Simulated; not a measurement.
The calculation used DFT PBE, scalar-relativistic, plane waves, PAW. All cells share a 420 eV cutoff and Γ-centred k meshes spaced at most about 0.3 Å⁻¹ (about 0.25 or finer for metals, 2π included). No spin polarisation.

All energies are static (0 K, no zero-point motion).

**Question.** Which of these relaxed structures of ZrSi is the lowest in energy?
A.

```xyz
2
Lattice="0.0000 2.6982 2.6982 2.6982 0.0000 2.6982 2.6982 2.6982 0.0000" Properties=species:S:1:pos:R:3 pbc="T T T"
Zr    2.6982    2.6982    2.6982
Si    0.0000    0.0000    0.0000
```

B.

```xyz
8
Lattice="7.0155 0.0000 0.0000 0.0000 3.8044 0.0000 0.0000 0.0000 5.3212" Properties=species:S:1:pos:R:3 pbc="T T T"
Zr    1.2357    0.9511    0.6682
Zr    2.2721    2.8533    3.3288
Zr    4.7434    0.9511    1.9924
Zr    5.7798    2.8533    4.6530
Si    0.2992    0.9511    3.3964
Si    3.2086    2.8533    0.7358
Si    3.8069    0.9511    4.5855
Si    6.7163    2.8533    1.9249
```

**Answer.** B. The other, A, lies 241 meV/atom higher. Forms: B FeB type, Pnma; A rock salt type, Fm-3m. Counting Si atoms around Zr (those within 1.25 times the shortest such distance or 1.15 times the sum of covalent radii): B has Zr 7; A has Zr 6. B holds Si–Si chains (shortest 2.48 Å); in A the shortest Si–Si distance is 3.82 Å. Origin: A, invented; B, reached from a cell as deposited in COD. The lowest form computed isn't among them: it has the CrB type, space group Cmcm (No. 63), 17.7 Å³/atom, is reached from a cell as deposited in COD and lies under 1 meV/atom below the best shown.

Cells relaxed within their symmetry can be saddle points. Some structure types and database cells were kept out of the candidates from the start, so a known form may be missing.
